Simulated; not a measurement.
**KAsF6: checks on the settings of a gradient run**

Aim: follow the field gradients at the nuclei of KAsF6 through further changes. The cell is a COD entry. Its positions were relaxed in an earlier run. Planned: a check of kind; a check of shift with n_extra_bands.

Program: an electronic-structure code. Level of theory: DFT, PBE, plane-wave PAW, default files, scalar-relativistic, as far as a step names no other. These are calculated values, not measurements.

## 1. The system as given

Symmetry: R-3, No. 148, trigonal system. The conventional cell has a = 7.348 Å, b = 7.348 Å, c = 7.274 Å, α = 90.00°, β = 90.00°, γ = 120.00°. Around K (site symmetry -3) lie 12 F at 2.86 to 2.97 Å. Around As (site symmetry -3) lie 6 F at 1.76 Å. F (site symmetry 1) has 1 As at 1.76 Å as nearest neighbours.

Structure file:

```
K As F
1.0
     3.67400    2.12118    2.42467
    -3.67400    2.12118    2.42467
     0.00000   -4.24237    2.42467
K As F
1 1 6
Direct
  0.50000 0.50000 0.50000
  0.00000 0.00000 0.00000
  0.28804 0.21703 0.92141
  0.92141 0.28804 0.21703
  0.21703 0.92141 0.28804
  0.71196 0.78297 0.07859
  0.07859 0.71196 0.78297
  0.78297 0.07859 0.71196
```

The earlier run gave: gap on the mesh 5.18 eV, largest force 0.005 eV/Å, pressure 1.9 GPa.

Site by site (atoms counted from 1):

```tsv
site	atoms	first shell	V_zz (10²¹ V/m²)	η	C_Q (MHz)
K	1	12 F at 2.86–2.97 Å	0.53	0.00	0.777 (³⁹K)
As	2	6 F at 1.76 Å	-0.39	0.00	-2.95 (⁷⁵As)
F	3, 4, 5, 6, …	1 As at 1.76 Å; also 2 K at 2.86–2.97 Å	19.96	0.08	–
```

C_Q = eQV_zz/h, which is 24.18 MHz for Q = 1 b and V_zz = 10²¹ V/m²; η = (V_xx − V_yy)/V_zz. Quadrupole moments are those of Pyykkö's year-2017 table. A dash under C_Q marks elements without a common quadrupolar isotope.

## 2. A check on settings: scf.eigensolver.kind = davidson

Input file input.yaml:

```yaml
crystal:
  lattice:
    - [3.6739989896, 2.1211843056, 2.42467]
    - [-3.6739989896, 2.1211843056, 2.42467]
    - [0.0, -4.2423686113, 2.42467]
  atoms:
    - { symbol: K, position: [0.5, 0.5, 0.5] }
    - { symbol: As, position: [0.0, 0.0, 0.0] }
    - { symbol: F, position: [0.2880408099, 0.2170321598, 0.9214090726] }
    - { symbol: F, position: [0.9214090726, 0.2880408099, 0.2170321598] }
    - { symbol: F, position: [0.2170321598, 0.9214090726, 0.2880408099] }
    - { symbol: F, position: [0.7119591901, 0.7829678402, 0.0785909274] }
    - { symbol: F, position: [0.0785909274, 0.7119591901, 0.7829678402] }
    - { symbol: F, position: [0.7829678402, 0.0785909274, 0.7119591901] }
kpoints:
  mp_grid: { grid: [4, 4, 4] }
scf:
  occupations: { method: fermi_dirac, width: 0.02 }
  eigensolver: { kind: davidson }
hamiltonian:
  xc: pbe
  pseudopotentials: { kind: paw }
output:
  forces: true
  stress: true
  populations: true
  efg:
    quadrupole_moments_barn: { K: 0.0603, As: 0.311 }
    contact_densities: true
```

On the command line:

```bash
$ dft run input.yaml --threads 1 --pin off --max-ram 3072MiB --backend cpu --events-out ev --progress --plain --runs-dir out
```

What it wrote:

```text
Warning: RAYON_NUM_THREADS=1 ignored (pool sized by the plan → 1); use --threads N
Engine: dft, x86_64-unknown-linux-gnu
Pseudopotentials: kind: paw
Pseudopotential: K, paw, valence charge 9, recommended cutoff 420 eV (normal), K.paw
Pseudopotential: As, paw, valence charge 15, recommended cutoff 420 eV (normal), As.paw
Pseudopotential: F, paw, valence charge 7, recommended cutoff 420 eV (normal), F.paw
Functional definition: PBE
  parameter kappa = 0.804
  parameter beta = 0.06672455060314922
  exchange = pbe_x(kappa = kappa, mu = beta*pi^2/3)
  correlation = pbe_c(beta = beta)
Crystal: 8 atoms, lattice volume = 113.376 Å³
Basis set: ecut = 420 eV, 2223 PW (Γ), exchange–correlation on 72×72×72 points (8 copies of the dense FFT grid, shifted against one another)
Bands: 41, of which v1, the nominal top of the filled ones, is band 33 counted from 1 (32 counted from 0)
Symmetry: 6 space group operations
Space group: R-3 (ITA 148), of the structure as read, at distance tolerance 4.8e-5 Å
k-points: 14 of 64
Non-local potential: K, projectors of the file, l = 0: 3, l = 1: 2, l = 2: 2
Non-local potential: As, projectors of the file, l = 0: 2, l = 1: 2, l = 2: 3, l = 3: 1
Non-local potential: F, projectors of the file, l = 0: 2, l = 1: 2, l = 2: 1
PAW form: soft (Blöchl's): semilocal exchange-correlation on the pseudo side does not see the compensation charge
PAW one-centre angular grid: K, 110 points (default); XC on 64 Gauss nodes
PAW one-centre angular grid: As, 590 points (default); XC on 64 Gauss nodes
PAW one-centre angular grid: F, 110 points (default); XC on 64 Gauss nodes
Initial density: superposition of atomic densities (neutral atoms: chi_scale 0, normalization atom), corrected by the library's trained network
Initial wavefunctions: pseudopotential atomic-orbital guess
Functional: x = pbe(κ = 0.804, μ = 0.2195149727645171), c = pbe(β = 0.06672455060314922)
SCF iter   1: F=—  HF=-11246.767952 eV  |F-HF|=—  |Δ(HF+E_count)|=         —  Δρ=1.15e-3  dr2=4.28e-4  ethr=1.77e-3  ⟨swp⟩=14.1  Hψ=2904  notcnv=0
preconditioner: auto → Resta (q_TF=auto, 2.493 Å⁻¹)  ε∞=2.9  [insulator: Δε(μ)=5.180 eV  Ē_g=18.755 eV  σ=0.020 eV  W_gap=1.00  n_scr=24 (ndim 8)  ℏωp=26.1 eV  f_vac=0.188  D(μ)=0.00/eV (n_scr^D=0)  ε∞_Penn≈2.9]
SCF iter   2: F=—  HF=-11246.769431 eV  |F-HF|=—  |Δ(HF+E_count)|=   1.48e-3  Δρ=6.11e-4  dr2=1.29e-4  ethr=6.48e-7  ⟨swp⟩=6.1  Hψ=1913  notcnv=0  defer=17
SCF iter   3: F=—  HF=-11246.769727 eV  |F-HF|=—  |Δ(HF+E_count)|=   2.96e-4  Δρ=1.68e-4  dr2=2.00e-5  ethr=1.95e-7  ⟨swp⟩=4.0  Hψ=1414  notcnv=0  defer=6
SCF iter   4: F=—  HF=-11246.769694 eV  |F-HF|=—  |Δ(HF+E_count)|=   3.26e-5  Δρ=4.28e-5  dr2=2.08e-6  ethr=3.03e-8  ⟨swp⟩=3.1  Hψ=1294  notcnv=0  defer=2
iter 5 solved again at ethr=2.71e-10 eV; its pass at ethr=3.15e-9 eV (dr2=1.79e-7 eV) is discarded
SCF iter   5: F=—  HF=-11246.769695 eV  |F-HF|=—  |Δ(HF+E_count)|=   4.84e-7  Δρ=1.21e-5  dr2=1.79e-7  ethr=2.71e-10  ⟨swp⟩=2.6  Hψ=2394  notcnv=0  defer=1
SCF iter   6: F=-11246.769695 eV  HF=-11246.769695 eV  |F-HF|=1.41e-8  |Δ(HF+E_count)|=   1.87e-8  Δρ=6.41e-6  dr2=2.58e-8  ethr=2.71e-10  ⟨swp⟩=3.0  Hψ=1094  notcnv=0
SCF 1 converged in 6 iterations: F = -11246.769695 eV  dr2 = 2.58e-8
  Residual-converged pass: ⟨swp⟩=3.0  Hψ=1332  notcnv=0  max |occ|·‖R‖ = 6.0e-6 eV (tolerance 6.7e-6 eV)  dr2=2.71e-8  dr2_onsite=4.90e-9  max |Δocc| = 0.0e0
SCF converged after 6 iterations
Free energy (F): -11246.769695 eV
Harris-Foulkes:  -11246.769695 eV  (|F-HF|=1.41e-8)
Internal energy: -11246.769695 eV  (E = F + TS)
E sigma→0 (E₀):  -11246.769695 eV
Fermi energy:    3.351063 eV
--- Per-component energies (eV) ---
  E_band       = -731.508896
  E_kinetic    = 1596.262846
  E_local      = -7204.777226  (includes V_loc(G=0)·N_el)
  E_nonlocal   = -209.349025
  E_hartree    = 3074.804620
  E_xc         = -690.144234
  E_vxc        = -854.525095  (∫ρ·V_xc dr)
  E_paw        = -3829.672975  (= ΣΔE_a)
  E_vpaw       = -208.730260  (= ΣTr[D̂ρ^β])
  E_aug_tail   = 0.012492  (compensation charges beyond the density's cutoff)
  E_ewald      = -3983.906192
  E_smearing   = -0.000000  (= −TS)
  E_closure    = -0.000000  (closes the sum)
  Σ components = -11246.769695   (vs F -11246.769695, Δ=0.00e0)
--- Forces (eV/Å), atoms counted from 1 ---
  atom   1  K      0.00000000     0.00000000     0.00000000
  atom   2  As    -0.00000000     0.00000000    -0.00000000
  atom   3  F      0.00238694    -0.00147633     0.00395408
  atom   4  F      0.00008507     0.00280532     0.00395408
  atom   5  F     -0.00247201    -0.00132898     0.00395408
  atom   6  F     -0.00238694     0.00147633    -0.00395408
  atom   7  F     -0.00008507    -0.00280532    -0.00395408
  atom   8  F      0.00247201     0.00132898    -0.00395408
  max |Σ_I F_I| component: 8.67e-19 eV/Å
--- Stress (GPa, compression-positive) ---
        2.003995      -0.000001       0.000000
        0.000001       2.003995       0.000000
        0.000000       0.000000       1.586527
  P = ⅓ Tr σ = 1.8648 GPa (18.648 kbar)
--- PAW observables at the nuclei: V_zz in 10²¹ V/m², potentials from the cell's mean, atoms counted from 1 ---
  atom   1  K  V_zz =    +0.532810   η = 0.0000   by run symmetry: allowed   C_q = +0.7769 MHz
            electrostatic potential = -2064.090287 V   contact ρ = 34765.963307 e/Å³
  atom   2  As V_zz =    -0.392945   η = 0.0000   by run symmetry: allowed   C_q = -2.9549 MHz
            electrostatic potential = -4505.967775 V   contact ρ = 235441.654038 e/Å³
  atom   3  F  V_zz =   +19.961296   η = 0.0849   by run symmetry: allowed
            electrostatic potential = -734.487903 V   contact ρ = 3128.951490 e/Å³
  atom   4  F  V_zz =   +19.961296   η = 0.0849   by run symmetry: allowed
            electrostatic potential = -734.487903 V   contact ρ = 3128.951490 e/Å³
  atom   5  F  V_zz =   +19.961296   η = 0.0849   by run symmetry: allowed
            electrostatic potential = -734.487903 V   contact ρ = 3128.951490 e/Å³
  atom   6  F  V_zz =   +19.961296   η = 0.0849   by run symmetry: allowed
            electrostatic potential = -734.487903 V   contact ρ = 3128.951490 e/Å³
  atom   7  F  V_zz =   +19.961296   η = 0.0849   by run symmetry: allowed
            electrostatic potential = -734.487903 V   contact ρ = 3128.951490 e/Å³
  atom   8  F  V_zz =   +19.961296   η = 0.0849   by run symmetry: allowed
            electrostatic potential = -734.487903 V   contact ρ = 3128.951490 e/Å³
--- Band table (eV; the first three rows and the last of 14) ---
  k-point 0: bands = ["-34.3904", "-34.3904", "-34.2535", "-34.2507", "-34.2507", "-24.5083", "-21.5482", "-20.0196", "-19.9833", "-19.9833", "-19.2400", "-19.2400", "-8.0127", "-7.9945", "-7.9945", "-7.7612", "-3.6506", "-3.6287", "-3.6287", "-1.8374", "-1.8374", "-1.4049", "-1.1063", "-1.1063", "-0.4186", "-0.4053", "-0.4053", "-0.1575", "0.2005", "0.2005", "0.3063", "0.3063", "0.7591", "5.9351", "10.8544", "12.4377", "12.4377", "12.7824", "12.7824", "12.8634", "13.7823"]
  k-point 1: bands = ["-34.3904", "-34.3904", "-34.2535", "-34.2507", "-34.2507", "-24.5055", "-21.5250", "-20.0546", "-19.9968", "-19.9675", "-19.2549", "-19.2318", "-8.1357", "-8.0222", "-7.9903", "-7.5342", "-3.7501", "-3.6746", "-3.6641", "-1.8017", "-1.6333", "-1.4137", "-1.1602", "-1.0453", "-0.4624", "-0.4018", "-0.3037", "-0.2422", "-0.0581", "0.1950", "0.3283", "0.4400", "0.7054", "6.2882", "10.8006", "11.8563", "12.2252", "12.5576", "13.1542", "13.3089", "13.8924"]
  k-point 2: bands = ["-34.3905", "-34.3904", "-34.2535", "-34.2507", "-34.2507", "-24.5027", "-21.5006", "-20.1022", "-19.9983", "-19.9505", "-19.2708", "-19.2246", "-8.2079", "-8.0330", "-7.9862", "-7.3707", "-3.8562", "-3.7121", "-3.6902", "-1.8392", "-1.4697", "-1.2630", "-1.0777", "-0.9769", "-0.7386", "-0.5155", "-0.3195", "-0.2114", "-0.0961", "0.1890", "0.3347", "0.5333", "0.6443", "6.6518", "10.6505", "11.5197", "12.2219", "12.7099", "13.1997", "13.4850", "13.7655"]
  k-point 13: bands = ["-34.3905", "-34.3905", "-34.2535", "-34.2507", "-34.2507", "-24.4965", "-21.3998", "-20.1061", "-19.9841", "-19.9841", "-19.3225", "-19.3225", "-8.0840", "-7.9851", "-7.9851", "-7.5191", "-3.8517", "-3.5119", "-3.5119", "-1.7070", "-1.4773", "-1.4773", "-0.9314", "-0.9314", "-0.7912", "-0.7912", "-0.5198", "-0.1064", "-0.1064", "0.2177", "0.3158", "0.5520", "0.5520", "6.7794", "11.6604", "12.1141", "12.1141", "13.3843", "13.3843", "13.5011", "13.9624"]
--- Löwdin populations: 8 sites ---
  site symbol       q [e]
     0      K      8.1744
     1     As     12.7584
     2      F      7.4596
     3      F      7.4596
     4      F      7.4596
     5      F      7.4596
     6      F      7.4596
     7      F      7.4596
  spilling = 0.004694 (of n_electrons = 66.000000)
```

Wall time 23 s (1 thread of Intel Xeon at 2.50GHz (Skylake/Cascade Lake), shared host); peak memory 0.45 GiB.

The run ends with gap on the mesh 5.18 eV, largest force 0.005 eV/Å, pressure 1.9 GPa.

What changed since step 1 (V_zz in 10²¹ V/m²):

```
site       atoms  V_zz, PBE relaxed  V_zz, kind davidson  η, PBE relaxed  η, kind davidson
   K           1               0.53                 0.53            0.00              0.00
  As           2              -0.39                -0.39            0.00              0.00
   F  3, 4, 5, …              19.96                19.96            0.08              0.08
```

The sizes of the gradients above 0.15 moved by less than 0.1 % at any site. The free energy stayed within 0.1 meV/atom.

[end of part 1 of 2]
